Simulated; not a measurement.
Two states of LuFe$_{2}$O$_{4}$

```yaml
crystal:
  lattice:
    - [1.70986, 0.98719, 8.37552]
    - [-1.70986, 0.98719, 8.37552]
    - [0.00000, -3.94875, 16.75104]
  atoms:
    - { symbol: Lu, position: [0.00000, 0.00000, 0.00000] }
    - { symbol: Lu, position: [0.00000, 0.00000, 0.50000] }
    - { symbol: Fe, position: [0.21518, 0.21518, 0.10759] }
    - { symbol: Fe, position: [0.21518, 0.21518, 0.60759] }
    - { symbol: Fe, position: [0.78482, 0.78482, 0.39241] }
    - { symbol: Fe, position: [0.78482, 0.78482, 0.89241] }
    - { symbol: O, position: [0.12810, 0.12810, 0.06405] }
    - { symbol: O, position: [0.12810, 0.12810, 0.56405] }
    - { symbol: O, position: [0.87190, 0.87190, 0.43595] }
    - { symbol: O, position: [0.87190, 0.87190, 0.93595] }
    - { symbol: O, position: [0.29260, 0.29260, 0.14630] }
    - { symbol: O, position: [0.29260, 0.29260, 0.64630] }
    - { symbol: O, position: [0.70740, 0.70740, 0.35370] }
    - { symbol: O, position: [0.70740, 0.70740, 0.85370] }
```

Method: PBE; PAW, plane waves to 420 eV, 6×6×3 Γ-centred mesh, fermi-dirac occupations (width 0.1 eV), atoms fixed.

State A: Fe3 up, Fe4 down, Fe5 up, Fe6 down (collinear spin). State B: Fe3 up, Fe4 down, Fe5 down, Fe6 up (collinear spin).

Which state is lower, and how do they differ?

State B is lower by 5.3 meV an atom at zero smearing; in free energy at this smearing B lies -3.7 meV an atom from A. So small a gap isn't resolved on this mesh where a state is a metal.

| state | free energy (meV/atom) | largest moment in a small sphere (μB) | net moment (μB/cell) | gap on mesh (eV) | pressure (GPa) | largest force (eV/Å) |
| --- | --- | --- | --- | --- | --- | --- |
| A | 3.7 | 3.31 | 0.00 | metal | 3.3 | 0.51 |
| B | 0.0 | 3.33 | 0.00 | metal | 3.2 | 0.58 |

Origin: a database entry at a rescaled volume. Caveats: semilocal functionals often miss the gap of such magnets; the k mesh is coarse if the cell is a metal.

Time and hardware: of two timed runs behind this (inputs of 14 atoms), the shorter needed 2.9 min of wall time and the longer 11 min, on 2 threads (processor not recorded). The program was a development build.
